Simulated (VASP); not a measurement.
# HgSe (Fm-3m) in VASP: notebook

The runs below take HgSe through single point, with PBE.

Everything below comes from runs of VASP 6.6.1. Logs are shortened: lines on timing, memory, paths and dates and some standing lists are left out, and cuts for length are marked.

### Step 1. Starting point

The structure is cubic, space group Fm-3m (No. 225). The conventional cell has a = 5.809 Å, b = 5.809 Å, c = 5.809 Å, α = 90.00°, β = 90.00°, γ = 90.00°. Hg (site symmetry m-3m) is surrounded by 6 Se at 2.90 Å. Around Se (site symmetry m-3m) lie 6 Hg at 2.90 Å.

Measurements of this composition are mostly on another form, of space group No. 216.

### Step 2. Single point, PBE

INCAR reads:

```
SYSTEM = HgSe
  PREC = Accurate
  ENCUT = 500
  EDIFF = 1E-6
  ISMEAR = 0
  SIGMA = 0.02
  LREAL = .False.
  LASPH = .True.
  NELM = 80
  ALGO = Normal
  ISIF = 2
  LWAVE = .False.
  LCHARG = .False.
  GGA = PE
  NBANDS = 20
```

KPOINTS reads:

```
Automatic mesh
0
Gamma
  4 4 4
  0 0 0
```

POSCAR reads:

```
HgSe
1.0
    0.0000000000      2.9046120000      2.9046120000
    2.9046120000      0.0000000000      2.9046120000
    2.9046120000      2.9046120000      0.0000000000
Hg Se
1 1
Direct
    0.0000000000      0.0000000000      0.0000000000
    0.5000000000      0.5000000000      0.5000000000
```

Potentials or basis: VASP PAW PBE potentials, release 64 (Hg_sv_GW, Se_GW).

Started as:

```
cat potpaw_PBE.64/Hg_sv_GW/POTCAR potpaw_PBE.64/Se_GW/POTCAR > POTCAR
mpirun -np 1 vasp_std > vasp.out
```

OUTCAR:

```text
SYSTEM = HgSe
   PREC = Accurate
   ENCUT = 500
   EDIFF = 1E-6
   ISMEAR = 0
   LREAL = .False.
   LASPH = .True.
   NELM = 80
   ISIF = 2
   GGA = PE

 ion  position               nearest neighbor table
   1  0.000  0.000  0.000-   2 2.90   2 2.90   2 2.90   2 2.90   2 2.90   2 2.90
   2  0.500  0.500  0.500-   1 2.90   1 2.90   1 2.90   1 2.90   1 2.90   1 2.90

  LATTYP: Found a face centered cubic cell.
 ALAT       =     5.8092240000

  Lattice vectors:

 A1 = (   0.0000000000,   2.9046120000,   2.9046120000)
 A2 = (   2.9046120000,   0.0000000000,   2.9046120000)
 A3 = (   2.9046120000,   2.9046120000,   0.0000000000)

Analysis of symmetry for initial positions (statically):
=====================================================================
 Subroutine PRICEL returns:
 Original cell was already a primitive cell.

 Routine SETGRP: Setting up the symmetry group for a
 face centered cubic supercell.

 Subroutine GETGRP returns: Found 48 space group operations
 (whereof 48 operations were pure point group operations)
 out of a pool of 48 trial point group operations.

The static configuration has the point symmetry O_h .

Analysis of symmetry for dynamics (positions and initial velocities):
=====================================================================
 Subroutine PRICEL returns:
 Original cell was already a primitive cell.

 Routine SETGRP: Setting up the symmetry group for a
 face centered cubic supercell.

 Subroutine GETGRP returns: Found 48 space group operations
 (whereof 48 operations were pure point group operations)
 out of a pool of 48 trial point group operations.

The dynamic configuration has the point symmetry O_h .

 Subroutine INISYM returns: Found 48 space group operations
 (whereof 48 operations are pure point group operations),
 and found     1 'primitive' translations

----------------------------------------------------------------------------------------

                                     Primitive cell

  volume of cell :      49.0111

  direct lattice vectors                    reciprocal lattice vectors
     0.000000000  2.904612000  2.904612000    -0.172140031  0.172140031  0.172140031
     2.904612000  0.000000000  2.904612000     0.172140031 -0.172140031  0.172140031
     2.904612000  2.904612000  0.000000000     0.172140031  0.172140031 -0.172140031

  length of vectors
     4.107741684  4.107741684  4.107741684     0.298155280  0.298155280  0.298155280

  position of ions in fractional coordinates (direct lattice)
     0.000000000  0.000000000  0.000000000
     0.500000000  0.500000000  0.500000000

  ion indices of the primitive-cell ions
   primitive index   ion index
                 1           1
                 2           2

----------------------------------------------------------------------------------------

 KPOINTS: Automatic mesh

Automatic generation of k-mesh.
 Grid dimensions read from file:
 generate k-points for:    4    4    4

 Generating k-lattice:

  Cartesian coordinates                     Fractional coordinates (reciprocal lattice)
    -0.043035008  0.043035008  0.043035008     0.250000000  0.000000000  0.000000000
     0.043035008 -0.043035008  0.043035008     0.000000000  0.250000000  0.000000000
     0.043035008  0.043035008 -0.043035008     0.000000000  0.000000000  0.250000000

  Length of vectors
     0.074538820  0.074538820  0.074538820

  Shift w.r.t. Gamma in fractional coordinates (k-lattice)
     0.000000000  0.000000000  0.000000000

 Subroutine IBZKPT returns following result:
 ===========================================

 Found      8 irreducible k-points:

 Following reciprocal coordinates:
            Coordinates               Weight
  0.000000  0.000000  0.000000      1.000000
  0.250000  0.000000  0.000000      8.000000
  0.500000  0.000000  0.000000      4.000000
  0.250000  0.250000  0.000000      6.000000
  0.500000  0.250000  0.000000     24.000000
 -0.250000  0.250000  0.000000     12.000000
  0.500000  0.500000  0.000000      3.000000
 -0.250000  0.500000  0.250000      6.000000
   k-points           NKPTS =      8   k-points in BZ     NKDIM =      8   number of bands    NBANDS=     20
   number of dos      NEDOS =    301   number of ions     NIONS =      2
   total plane-waves  NPLWV =  27000
   dimension x,y,z NGX =    30 NGY =   30 NGZ =   30
   dimension x,y,z NGXF=    60 NGYF=   60 NGZF=   60
   ions per type =               1   1
   NGX,Y,Z   is equivalent  to a cutoff of  12.14, 12.14, 12.14 a.u.
   NGXF,Y,Z  is equivalent  to a cutoff of  24.28, 24.28, 24.28 a.u.
 SYSTEM =  HgSe
   PREC   = accura    normal or accurate (medium, high low for compatibility)
   ISTART =      0    job   : 0-new  1-cont  2-samecut
   ICHARG =      2    charge: 1-file 2-atom 10-const
   ISPIN  =      1    spin polarized calculation?
   LNONCOLLINEAR =      F non collinear calculations
   LSORBIT =      F    spin-orbit coupling
   LASPH  =      T    aspherical Exc in radial PAW
   ENCUT  =  500.0 eV  36.75 Ry    6.06 a.u.   7.49  7.49  7.49*2*pi/ulx,y,z
   NELM   =     80;   NELMIN=  2; NELMDL= -5     # of ELM steps
   EDIFF  = 0.1E-05   stopping-criterion for ELM
   LREAL  =      F    real-space projection
   EDIFFG = 0.1E-04   stopping-criterion for IOM
   NSW    =      0    number of steps for IOM
   IBRION =     -1    ionic relax: 0-MD 1-quasi-New 2-CG
   NFREE  =      0    steps in history (QN), initial steepest desc. (CG)
   ISIF   =      2    stress and relaxation
   ISYM   =      2    0-nonsym 1-usesym 2-fastsym
   POTIM  = 0.5000    time-step for ionic-motion
   TEBEG  =    0.0;   TEEND  =   0.0 temperature during run
   PSTRESS=    0.0 pullay stress
   NELECT =      26.0000    total number of electrons
   NUPDOWN=      -1.0000    fix difference up-down
   EMIN   =  10.00;   EMAX   =-10.00  energy-range for DOS
   EFERMI =   0.00;   METHOD = LEGACY
   ISMEAR =     0;   SIGMA  =   0.02  broadening in eV -4-tet -1-fermi 0-gaus
   EFERMI_NEDOS =   21; number of points for ismear=-14 and -15
   IALGO  =     38    algorithm
   IMIX   =      4    mixing-type and parameters
     AMIX     =   0.40;   BMIX     =  1.00
     AMIX_MAG =   1.60;   BMIX_MAG =  1.00
  volume/ion in A,a.u.               =      24.51       165.37
  Fermi-wavevector in a.u.,A,eV,Ry     =   1.325260  2.504379 23.896111  1.756315
  Thomas-Fermi vector in A             =   2.454734
   LORBIT       =      0    0 simple, 1 ext, 2 COOP (PROOUT), +10 PAW based schemes
   GGA     = PE    functional components
   LHFCALC =     F    Hartree Fock is set to
   AEXX    =    0.0000 exact exchange contribution
   IVDW    =     0    specifies the selected vdW correction
   LEPSILON=     F    determine dielectric tensor
   LRPA    =     F    only Hartree local field effects (RPA)
 non-spin polarized calculation
 Gauss-broadening in eV      SIGMA  =   0.02
  energy-cutoff  :      500.00
  volume of cell :       49.01
 maximum number of plane-waves:      1245
 NGX is ok and might be reduce to    30
   NGX = 15   NGY = 15   NGZ = 15

 number of electron      25.9999995 magnetization

 Free energy of the ion-electron system (eV)
  ---------------------------------------------------
  ext. energy  EPLUGINS =         0.00000000
  ---------------------------------------------------
  free energy    TOTEN  =        -3.73749854 eV

  energy without entropy =       -3.73608806  energy(sigma->0) =       -3.73679330

 E-fermi :   4.3486     XC(G=0): -10.2354

 val. band max:        4.3485834218   @ k =   0.5000   0.0000   0.0000
 cond. band min:       4.3485834778   @ k =   0.5000   0.0000   0.0000
 fundamental gap:      0.0000000560
 Fermi energy:         4.3485834498

 k-point     1 :       0.0000    0.0000    0.0000
  band No.  band energies     occupation
      1    -110.3264      2.00000
      2     -58.6891      2.00000
      3     -58.6891      2.00000
      4     -58.6891      2.00000
      5      -9.0550      2.00000
      6      -2.2244      2.00000
[... 12 lines left out ...]
     19      13.7283      0.00000
     20      13.7344      0.00000

 k-point     2 :       0.2500    0.0000    0.0000
  band No.  band energies     occupation
      1    -110.3264      2.00000
      2     -58.6893      2.00000
      3     -58.6892      2.00000
      4     -58.6892      2.00000
      5      -8.6365      2.00000
      6      -2.4572      2.00000
[... 12 lines left out ...]
     19      14.6019      0.00000
     20      14.6019      0.00000

 k-point     3 :       0.5000    0.0000    0.0000
  band No.  band energies     occupation
      1    -110.3264      2.00000
      2     -58.6892      2.00000
      3     -58.6891      2.00000
      4     -58.6891      2.00000
      5      -8.1079      2.00000
      6      -2.8506      2.00000
[... 12 lines left out ...]
     19      16.4466      0.00000
     20      16.4466      0.00000

 k-point     4 :       0.2500    0.2500    0.0000
  band No.  band energies     occupation
      1    -110.3264      2.00000
      2     -58.6893      2.00000
      3     -58.6893      2.00000
      4     -58.6893      2.00000
      5      -8.5761      2.00000
      6      -2.5745      2.00000
[... 12 lines left out ...]
     19      17.1643      0.00000
     20      17.4600      0.00000

 k-point     5 :       0.5000    0.2500    0.0000
  band No.  band energies     occupation
      1    -110.3264      2.00000
      2     -58.6895      2.00000
      3     -58.6894      2.00000
      4     -58.6893      2.00000
      5      -8.1770      2.00000
      6      -2.4302      2.00000
[... 12 lines left out ...]
     19      17.0887      0.00000
     20      17.8608      0.00000

 k-point     6 :      -0.2500    0.2500    0.0000
  band No.  band energies     occupation
      1    -110.3264      2.00000
      2     -58.6896      2.00000
      3     -58.6894      2.00000
      4     -58.6893      2.00000
      5      -8.2395      2.00000
      6      -2.6667      2.00000
[... 12 lines left out ...]
     19      16.7574      0.00000
     20      16.7881      0.00000

 k-point     7 :       0.5000    0.5000    0.0000
  band No.  band energies     occupation
      1    -110.3264      2.00000
      2     -58.6895      2.00000
      3     -58.6894      2.00000
      4     -58.6894      2.00000
      5      -8.2356      2.00000
      6      -2.3953      2.00000
[... 12 lines left out ...]
     19      18.6399      0.00000
     20      18.6405      0.00000

 k-point     8 :      -0.2500    0.5000    0.2500
  band No.  band energies     occupation
      1    -110.3264      2.00000
      2     -58.6895      2.00000
      3     -58.6895      2.00000
      4     -58.6893      2.00000
      5      -8.1190      2.00000
      6      -2.5029      2.00000
[... 12 lines left out ...]
     19      15.9524      0.00000
     20      18.5734      0.00000

------------------------ aborting loop because EDIFF is reached ----------------------------------------

  FORCE on cell =-STRESS in cart. coord.  units (eV):
  Direction    XX          YY          ZZ          XY          YZ          ZX
  --------------------------------------------------------------------------------------
  -------------------------------------------------------------------------------------
  Total       -0.1047196     -0.1047196     -0.1047196      0.0000000     -0.0000000      0.0000000
  in kB       -3.4232943     -3.4232943     -3.4232943      0.0000000     -0.0000000      0.0000000
  external PRESSURE =      -3.4232943 kB  Pullay stress =       0.0000000 kB

 VOLUME and BASIS-vectors are now :
 -----------------------------------------------------------------------------
  energy-cutoff  :      500.00
  volume of cell :       49.01
      direct lattice vectors                 reciprocal lattice vectors
     0.000000000  2.904612000  2.904612000    -0.172140031  0.172140031  0.172140031
     2.904612000  0.000000000  2.904612000     0.172140031 -0.172140031  0.172140031
     2.904612000  2.904612000  0.000000000     0.172140031  0.172140031 -0.172140031

 POSITION                                       TOTAL-FORCE (eV/Angst)
 -----------------------------------------------------------------------------------
      0.00000      0.00000      0.00000         0.000000      0.000000      0.000000
      2.90461      2.90461      2.90461         0.000000      0.000000     -0.000000
 -----------------------------------------------------------------------------------
    total drift:                               -0.000000      0.000000      0.000000

  FREE ENERGIE OF THE ION-ELECTRON SYSTEM (eV)
  ---------------------------------------------------
  free  energy   TOTEN  =        -3.7374985359 eV

  energy  without entropy=       -3.7360880619  energy(sigma->0) =       -3.73679330
```

Run time: 6.9 s. Hardware: 1 thread of Intel Xeon 6975P-C (Granite Rapids), shared host; peak memory 0.18 GiB.

What came out:

```
Free energy            : -3.7375 eV
Pressure               : -0.3 GPa
Band gap on the k mesh : none (metal or under the smearing width)
```

Levels at points of the mesh, in eV from the Fermi level:
```tsv
k point	band 9	band 10	band 11	band 12	band 13	band 14	band 15	band 16	band 17	band 18
(0.00, 0.00, 0.00)	-6.56	-6.56	-1.63	-1.13	-1.13	-1.13	8.95	8.95	8.95	9.38
(0.50, 0.00, 0.00)	-6.32	-6.32	-5.29	0.00	0.00	2.64	4.11	4.92	4.92	11.18
(0.50, 0.50, 0.00)	-6.24	-5.79	-4.34	-2.45	-2.45	-2.36	5.95	8.98	9.73	9.73
```

Caveat: the k mesh is coarse (spacing up to 0.47 Å⁻¹), so the values aren't converged. Spin-orbit coupling is left out, which matters for the levels of Hg.

(Part 1 of 2 ends here.)
